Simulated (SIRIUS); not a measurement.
LaN under changes of volume

One of the cells (18.666 Å³/atom); the others are scaled copies at fixed shape and fractional positions:

```
La N
1.0
     4.45848    0.00000    0.00000
     0.00000    4.45848    0.00000
     0.00000    0.00000    3.75611
La N
2 2
Direct
  0.00000 0.50000 0.73851
  0.50000 0.00000 0.26149
  0.00000 0.00000 0.00000
  0.50000 0.50000 0.00000
```

The cell comes from a database or a generator and needn't be the stable form of this composition.

| Quantity | Value |
| --- | --- |
| Program | SIRIUS 7.12.0 |
| Functional | PBEsol |
| Potentials or basis | all-electron FP-LAPW |
| Cutoff | 261 eV |
| Basis | apw+lo standard |
| k mesh | 5 × 5 × 6 |
| Occupations | fermi-dirac, width 0.05 eV |
| Spin | no spin polarisation |

| volume (Å³/atom) | energy over the lowest point (meV/atom) | gap on the mesh (eV) |
| --- | --- | --- |
| 17.546 | 3.90 | 1.59 |
| 17.919 | 0.00 | 1.59 |
| 18.293 | ? | ? |
| 18.666 | 9.14 | 1.60 |
| 19.039 | 21.02 | 1.58 |
| 19.413 | 37.15 | 1.50 |
| 19.786 | 57.13 | 1.42 |

Problem. What does the run at 18.293 Å³/atom give?

Solution. Energy over the lowest point 1.91 meV/atom; gap on the mesh 1.60 eV.

Worked out: A Birch-Murnaghan fit of order 3 (a polynomial in V^(-2/3)) to the other rows has its minimum at 17.98 Å³/atom with B0 = V·E''(V) = 118 GPa and B' = 4.1 at fixed shape and positions, which overstates the stiffness. It gives 1.96 meV/atom at 18.293 Å³/atom, against the run's 1.91. A parabola through the other rows of the gap, of slope -0.229 eV per unit of ln V there, gives 1.62 eV, against the run's 1.60.

Energies are extrapolated to zero smearing.

Caveats: spin-orbit coupling is left out, which moves the levels of the heavy elements; an odd mesh through Γ misses points on the zone boundary, where band edges often lie.

Timing: 7 timed runs behind this (PBEsol equation of state; inputs of 4 atoms) took 4.2 to 5 min of wall time each (median 4.6 min), on 2 threads of Arm Neoverse V1. The hosts were shared with other jobs, which can slow a run.
